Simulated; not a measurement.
# Ag3PSe4: the cost of one run

Program: an electronic-structure code. Level of theory: DFT PBE, plane waves, PAW, scalar-relativistic, no spin polarisation. These are calculated values, not measurements.

## (1) The starting structure

The cell holds 16 atoms (Ag6P2Se8): a = 7.640 Å, b = 6.618 Å, c = 6.339 Å, α = 90.00°, β = 90.00°, γ = 90.00°.

Structure file:

```xyz
16
Lattice="7.6403 0.0000 0.0000 0.0000 6.6179 0.0000 0.0000 0.0000 6.3386" Properties=species:S:1:pos:R:3 pbc="T T T"
Se    3.8202    2.3807    0.8288
Se    0.0000    4.2372    3.9981
Se    1.9597    0.8883    4.0098
Se    1.8604    5.7295    0.8404
Se    5.6806    0.8883    4.0098
Se    5.7799    5.7295    0.8404
P     3.8202    4.4363    6.2791
P     0.0000    2.1816    3.1097
Ag    3.8202    2.3288    3.1653
Ag    0.0000    4.2891    6.3346
Se    3.8202    4.5083    4.1531
Se    0.0000    2.1096    0.9838
Ag    1.9376    1.1387    6.2524
Ag    1.8826    5.4791    3.0831
Ag    5.7028    1.1387    6.2524
Ag    5.7578    5.4791    3.0831
```

## (2) Dynamics

Contents of input.yaml:

```yaml
crystal:
  lattice:
    - [7.640348, 0.0, 0.0]
    - [0.0, 6.617859, 0.0]
    - [0.0, 0.0, 6.338637]
  atoms:
    - { symbol: Se, position: [0.5, 0.35974, 0.13075] }
    - { symbol: Se, position: [0.0, 0.64026, 0.63075] }
    - { symbol: Se, position: [0.2565, 0.13423, 0.63259] }
    - { symbol: Se, position: [0.2435, 0.86577, 0.13259] }
    - { symbol: Se, position: [0.7435, 0.13423, 0.63259] }
    - { symbol: Se, position: [0.7565, 0.86577, 0.13259] }
    - { symbol: P, position: [0.5, 0.67035, 0.9906] }
    - { symbol: P, position: [0.0, 0.32965, 0.4906] }
    - { symbol: Ag, position: [0.5, 0.35189, 0.49937] }
    - { symbol: Ag, position: [0.0, 0.64811, 0.99937] }
    - { symbol: Se, position: [0.5, 0.68123, 0.65521] }
    - { symbol: Se, position: [0.0, 0.31877, 0.15521] }
    - { symbol: Ag, position: [0.2536, 0.17207, 0.9864] }
    - { symbol: Ag, position: [0.2464, 0.82793, 0.4864] }
    - { symbol: Ag, position: [0.7464, 0.17207, 0.9864] }
    - { symbol: Ag, position: [0.7536, 0.82793, 0.4864] }
kpoints:
  mp_grid: { grid: [2, 2, 3] }
magnetization:
  spin_polarized: false
scf:
  occupations: { method: fermi_dirac, width: 0.1 }
hamiltonian:
  pseudopotentials: { kind: paw }
  xc: pbe
basis:
  ecutwfc: 420
md:
  timestep: 1.0
  n_steps: 30
  ensemble: nvt_langevin
  temperature: 300.0
  initial_velocities: maxwell_boltzmann
  seed: 563150
```

On the command line:

```
$ dft run input.yaml --threads 2 --pin off --max-ram 2560MiB --backend cpu --events-out ev --progress --plain --runs-dir out
```

Q: Estimate wall time and peak memory on 2 threads of an Arm CPU, shared host.

About 13 min, with a peak of 1.1 GiB.
